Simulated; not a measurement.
Runs of the program on LiSi. Symmetry: Fd-3m, No. 227, cubic system. The conventional cell has a = 6.221 Å, b = 6.221 Å, c = 6.221 Å, α = 90.00°, β = 90.00°, γ = 90.00°. Around Si (site symmetry -43m) lie 4 Si at 2.69 Å and 4 Li at 2.69 Å. Around Li (site symmetry -43m) lie 4 Si at 2.69 Å and 4 Li at 2.69 Å. The cell comes from a database or a generator and needn't be the stable form of this composition.

```csv
level,cutoff (eV),gap on the mesh (eV),pressure (GPa),relaxed volume (Å³/atom)
revPBE,420,none,0.0,15.40
r2SCAN,500,none,0.0,14.82
PBEsol,420,none,0.0,(b)
BLYP,420,none,0.0,16.36
RPBE,420,none,0.0,15.45
LDA,420,none,0.0,(a)
```

Alike in all rows: task relaxation of cell and atoms; potentials or basis built-in PAW; no spin polarisation; cell relaxed; k mesh 7 × 7 × 7; smearing fermi-dirac 0.05 eV.

Q: Fill in the values left out.

A: (a) 14.04; (b) 14.55.

Caveats: the plane-wave basis is chosen anew once the cell has moved, so the energies of steps on either side of that aren't comparable; the PAW data sets come from PBE, with cores solved anew for the run's functional, which leaves a small shift of forces and pressure.

A gap of «none» marks a metal or a gap under the smearing width.

Runs at the PBE level aren't shown here.

Wall-clock times with 4 atoms in the input: LDA cell relaxation, 2.3 s; PBEsol cell relaxation, 2.4 s; revPBE cell relaxation, 2.4 s; RPBE cell relaxation, 2.5 s; BLYP cell relaxation, 3.3 s; r2SCAN cell relaxation, 6.5 s. They ran on 2 threads of Arm Neoverse V2. This isn't a like-for-like benchmark. The hosts were shared, and the program was a development build.
